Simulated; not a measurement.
# RbCl: the effect of functional

Crystal: RbCl.

```
Rb Cl
1.0
     0.00000    3.29568    3.29568
     3.29568    0.00000    3.29568
     3.29568    3.29568    0.00000
Rb Cl
1 1
Direct
  0.00000 0.00000 0.00000
  0.50000 0.50000 0.50000
```

The cell isn't the ideal one: volume scaled by 1.02.

Alike in all runs:

| Item | Value |
| --- | --- |
| Program | unnamed code |
| Task | single point |
| Potentials or basis | all-electron LAPW, scalar-relativistic |
| Cutoff | 128 eV (chosen from the basis error) |
| Basis error allowed | 0.001 eV/atom |
| k mesh | 7 × 7 × 7 |
| Occupations | fermi-dirac, width 0.05 eV |
| Spin | no spin polarisation |

Problem. One run gave: gap on the mesh 4.83 eV; pressure -0.3 GPa. Which functional did it use?
A. LDA
B. PBEsol
C. r2SCAN

Solution. B.

| functional | gap on the mesh (eV) | pressure (GPa) |
| --- | --- | --- |
| LDA | 4.54 | -1.7 |
| PBEsol | 4.83 | -0.3 |
| r2SCAN | 5.58 | 0.2 |

Caveats: an odd mesh through Γ misses points on the zone boundary, where band edges often lie.

Wall times with 2 atoms in the input: LDA single point, 3.7 s; PBEsol single point, 4 s; r2SCAN single point, 5.6 s. They ran on one thread of Arm Neoverse V1. Each time covers all that its run computed. The hosts were shared, so the times are rough. The program was a development build.
